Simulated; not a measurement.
How much do the gradients of Rb₃Sb₂Br₉ depend on the method?

Cell: a computed structure from the Materials Project (it need not be an observed phase), atoms as given.

Space group P-3m1 (No. 164); a = 7.8529, c = 9.7046 Å, γ = 120.00°.

| site | Wyckoff | site symmetry | x | y | z |
| --- | --- | --- | --- | --- | --- |
| Rb1 | 1a | -3m. | 0.0000 | 0.0000 | 0.0000 |
| Rb2 | 2d | 3m. | 0.6667 | 0.3333 | 0.6674 |
| Sb | 2d | 3m. | 0.6667 | 0.3333 | 0.1907 |
| Br6 | 6i | .m. | 0.8313 | 0.1687 | 0.3403 |
| Br11 | 3e | .2/m. | 0.5000 | 0.5000 | 0.0000 |

One atom of each set is listed.

First run. Method: Kohn–Sham DFT, PBE, plane waves and PAW, scalar-relativistic, 420 eV cutoff, Γ-centred 4×4×3 k-points, Fermi–Dirac smearing 0.02 eV.

```tsv
site	V_zz (10²¹ V/m²)	η
Rb1	0.31	0.00
Rb2	-0.041	0.00
Sb	-3.77	0.00
Br6	30.8	0.01
Br11	27.1	0.04
```

Second run. The same atoms and settings, except that spin–orbit coupling is included (fully relativistic PAW files).

Problem. What does the second run give?

Solution. 

```json
{"site": "Rb1", "V_zz": "0.32", "η": "0.00", "change of V_zz": "+0.01"}
{"site": "Rb2", "V_zz": "-0.047", "η": "0.00", "change of V_zz": "-0.01"}
{"site": "Sb", "V_zz": "-3.81", "η": "0.00", "change of V_zz": "-0.04"}
{"site": "Br6", "V_zz": "30.7", "η": "0.01", "change of V_zz": "-0.05"}
{"site": "Br11", "V_zz": "27.1", "η": "0.04", "change of V_zz": "-0.07"}
```

The largest change of V_zz is on Br11, by 0.07. In per cent, |V_zz| changes by +1 on Sb, 0 on Br (all sites that start above 0.5).

With these PAW files V_zz is typically within 2 to 3 % of all-electron values, but misses above 10 % occur on Sb.

Time and hardware: of two timed runs behind this (inputs of 14 atoms), the shorter took 31 s of wall time and the longer 4.9 min, on one thread of Arm Neoverse V2. Launch command: `dft run input.yaml --threads 1 --pin off --max-ram 2560MiB --backend cpu --events-out ev --progress --plain --runs-dir out`. The hosts were shared with other jobs. The program was a development build.
